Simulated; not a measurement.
A plane-wave DFT run (scalar-relativistic PAW potentials unless the input names others): input and command.

```yaml
crystal:
  lattice:
    - [3.6697414776, 0.0, 0.0]
    - [-1.8348707388, 3.1780893449, 0.0]
    - [0.0, 0.0, 5.7999210185]
  atoms:
    - { symbol: Sn, position: [0.0, 0.0, 0.0] }
    - { symbol: S, position: [0.6666666667, 0.3333333333, 0.2656319276] }
    - { symbol: S, position: [0.3333333333, 0.6666666667, 0.75592009] }
basis:
  ecutwfc: 420
kpoints:
  mp_grid: { grid: [12, 12, 6] }
hamiltonian:
  xc: pbe
  dispersion: d3bj
  hubbard: { sites: [{ species: Sn, l: p, u_eff: 40.0 }] }
scf:
  occupations: { method: gaussian, width: 0.05 }
  max_iter: 60
output:
  forces: true
  eigenvalues: true
  stress: true
```

```bash
dft run input.yaml --threads 1 --pin off --max-ram 2560MiB --backend cpu --events-out ev --progress --plain --runs-dir out
```

Abridged log:
```
Basis set: ecut = 420 eV, 1315 PW (Γ), exchange–correlation on 50×50×80 points (8 copies of the dense FFT grid, shifted against one another)
Bands: 17, of which v1, the nominal top of the filled ones, is band 13 counted from 1 (12 counted from 0)
Symmetry: 6 space group operations
k-points: 100 of 864 (time reversal used)
SCF iter   1: F=—  HF=-7808.018849 eV  |F-HF|=—  |Δ(HF+E_count)|=         —  Δρ=5.86e-2  dr2=3.79e0  ethr=3.10e-3  ⟨swp⟩=6.6  Hψ=10256  notcnv=0
SCF iter   2: F=—  HF=-7809.854442 eV  |F-HF|=—  |Δ(HF+E_count)|=    1.84e0  Δρ=3.30e-2  dr2=1.25e0  ethr=3.10e-3  ⟨swp⟩=3.1  Hψ=4085  notcnv=0
SCF iter   3: F=—  HF=-7811.728999 eV  |F-HF|=—  |Δ(HF+E_count)|=    1.87e0  Δρ=7.04e-3  dr2=5.90e-2  ethr=3.10e-3  ⟨swp⟩=4.0  Hψ=4516  notcnv=0
SCF iter   4: F=—  HF=-7811.737009 eV  |F-HF|=—  |Δ(HF+E_count)|=   8.01e-3  Δρ=5.83e-3  dr2=6.77e-2  ethr=2.27e-4  ⟨swp⟩=3.6  Hψ=3992  notcnv=0  defer=1
SCF iter   5: F=—  HF=-7811.727257 eV  |F-HF|=—  |Δ(HF+E_count)|=   9.75e-3  Δρ=1.11e-3  dr2=1.40e-3  ethr=2.27e-4  ⟨swp⟩=3.1  Hψ=2671  notcnv=0
SCF iter   6: F=—  HF=-7811.727739 eV  |F-HF|=—  |Δ(HF+E_count)|=   4.82e-4  Δρ=2.19e-4  dr2=3.95e-5  ethr=5.38e-6  ⟨swp⟩=3.4  Hψ=3347  notcnv=0
SCF iter   7: F=—  HF=-7811.727810 eV  |F-HF|=—  |Δ(HF+E_count)|=   7.10e-5  Δρ=4.91e-5  dr2=1.70e-6  ethr=1.52e-7  ⟨swp⟩=3.8  Hψ=3904  notcnv=0
SCF iter   8: F=—  HF=-7811.727813 eV  |F-HF|=—  |Δ(HF+E_count)|=   3.18e-6  Δρ=1.46e-5  dr2=3.28e-7  ethr=6.54e-9  ⟨swp⟩=3.8  Hψ=3834  notcnv=0
SCF iter   9: F=-7811.727813 eV  HF=-7811.727813 eV  |F-HF|=8.24e-9  |Δ(HF+E_count)|=   1.69e-8  Δρ=2.81e-6  dr2=4.85e-9  ethr=3.85e-10  ⟨swp⟩=9.5  Hψ=12175  notcnv=0
SCF 1 converged in 9 iterations: F = -7811.727813 eV  dr2 = 4.85e-9
SCF converged after 9 iterations
Free energy (F): -7811.727813 eV
Harris-Foulkes:  -7811.727813 eV  (|F-HF|=8.24e-9)
Internal energy: -7811.727812 eV  (E = F + TS)
E sigma→0 (E₀):  -7811.727813 eV
Entropy (-TS):   -0.000001 eV ( 0.000 meV/atom)
Fermi energy:    8.061438 eV
  E_disp       = -0.985723  (pairwise vdW)
--- Forces (eV/Å), atoms counted from 1 ---
  atom   1  Sn     0.00000000     0.00000000     0.82264548
  atom   2  S      0.00000000     0.00000000     2.31843545
  atom   3  S      0.00000000     0.00000000    -3.14111427
--- Stress (GPa, compression-positive) ---
       35.442683       0.000000       0.000000
        0.000000      35.442683       0.000000
        0.000000       0.000000      21.179953
  P = ⅓ Tr σ = 30.6884 GPa (306.884 kbar)
Occupation matrices written to <dir>
```

Q: Find the fault.

A: The fault is an enormous or negative U (hamiltonian.hubbard: not typed → {"sites": [{"species": "Sn", "l": "p", "u_eff": 40.0}]}, the first being the value of the sound run). Setting it back cures it. The run converged all the same, with an energy at zero smearing 6.2 eV/atom above the reference's (the Hamiltonian itself differs), pressure 30.69 GPa, largest force 3.141 eV/Å, gap on the mesh 0.23 eV, so convergence alone doesn't show that an input is right. A reference run from the same start on usual settings converged with pressure 0.12 GPa, largest force 1.059 eV/Å, gap on the mesh 1.23 eV.

The run took 17 s on 1 thread of Intel(R) Xeon(R) Platinum 8259CL CPU @ 2.50GHz (Skylake/Cascade Lake), on a shared host, peak memory 0.53 GiB.